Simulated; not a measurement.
**Compressing LiHfSe2: a fit and a missing row**

LiHfSe2, P-3m1, a = 3.715 Å, c = 6.673 Å. The structure is a Materials Project entry; whether it is the stable form wasn't checked. The program: PBE, PAW, 420 eV, Γ-centred 15×15×6 mesh on 4 atoms, Gaussian smearing 0.10 eV; no spin polarisation. Shape and atoms are relaxed at each volume; pressure is positive in compression.

```tsv
V (Å³/atom)	P (GPa)
17.546	9.22
18.145	6.28
18.743	?
19.341	1.73
19.939	0.02
20.537	-1.49
21.135	-2.71
21.933	-4.07
```

Task: Take V0 = 19.939 Å³/atom, count pressures from its P0 = 0.02 GPa, fit the third-order Birch–Murnaghan form to the other rows, and predict the missing pressure.

Result: With the Eulerian strain f = ½[(V0/V)^(2/3) − 1] and y = (P − P0)/[3f(1 + 2f)^(5/2)], the form is the line y = B0 + 1.5 B0 (B0′ − 4) f. Rows (f, y): 0.04449, 55.7; 0.03244, 55.0; 0.01025, 52.9; -0.00975, 54.2; -0.01905, 52.6; -0.03078, 51.9. Means f = 0.004600, y = 53.717; Σ(Δf)² = 0.004415, ΣΔfΔy = 0.1940; the slope is their ratio. y = 53.51 + 43.93 f GPa, so B0 = 53.5 GPa and B0′ = 4 + 2 × (43.93)/(3 × 53.51) = 4.55. At V = 18.743, f = 0.02105, y = 54.43 and P = 3.83 GPa. The run gave 3.81 GPa, so the fit is 0.02 GPa too high, within the rms miss on the fitted rows (0.03 GPa).

Spin polarisation was left out, and a magnetic state may lie lower. Spin–orbit coupling is left out, which can shift energies with elements as heavy as these.

Wall-clock times with 4 atoms in the input, where recorded: PBE fixed-volume relaxation (7 runs), 82 s to 2 min each; PBE cell relaxation, 1.8 min. They ran on one thread (processor not recorded). This isn't a like-for-like benchmark. The program was a development build.
